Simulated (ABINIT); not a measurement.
MnIr:

```xyz
2
Lattice="2.7259 0.0000 0.0000 0.0000 2.7259 0.0000 0.0000 0.0000 3.6430" Properties=species:S:1:pos:R:3 pbc="T T T"
Ir    0.0000    0.0000    0.0000
Mn    1.3629    1.3629    1.8215
```

```yaml
Program: ABINIT 10.8.3 (patched build)
Task: relaxation of cell and atoms
Functional: LDA
Potentials_or_basis: JTH PAW LDA v2.0
Cutoff: 707 eV
k_mesh: 7 × 7 × 5
Occupations: fermi-dirac, width 0.05 eV
Spin: collinear spin, ferromagnetic start
Starting_moments: "[0.6, 4.0] μB"
```

At the start: pressure -28.3 GPa; volume 13.53 Å³/atom.

How do energy, volume and symmetry change on relaxing?

Over 5 steps the energy falls by 142.8 meV/atom and the volume is 12.16 Å³/atom (-10.1 %); space group P4/mmm (No. 123, to 0.05 Å); moment 0.99 μB per cell.

Step by step:
| step | energy change (eV) | largest force (eV/Å) | pressure (GPa) | volume (Å³) |
| --- | --- | --- | --- | --- |
| 1 | 0.0000 | 0.0000 | -28.34 | 27.07 |
| 2 | -0.2686 | 0.0000 | -6.07 | 24.79 |
| 3 | -0.2829 | 0.0000 | 1.46 | 24.22 |
| 4 | -0.2847 | 0.0000 | 0.65 | 24.28 |
| 5 | -0.2855 | 0.0000 | -0.01 | 24.32 |

Final structure:
```xyz
2
Lattice="2.6029 0.0000 0.0000 0.0000 2.6029 0.0000 0.0000 0.0000 3.5900" Properties=species:S:1:pos:R:3 pbc="T T T"
Ir    0.0000    0.0000    0.0000
Mn    1.3014    1.3014    1.7950
```

Caveat: small starting moments can end in a higher magnetic state in this program; the moment fell far below its start of 4 μB, so a state of higher moment may lie lower in energy; the atomic spheres overlap.

Time and hardware: the LDA cell relaxation behind this (2 atoms in its input) took 89 s (wall time) on 4 MPI ranks of Arm Neoverse V2. Launch command: `mpirun --bind-to none -np 4 abinit run.abi > log 2>&1`. The host was shared with other jobs, which can slow a run.
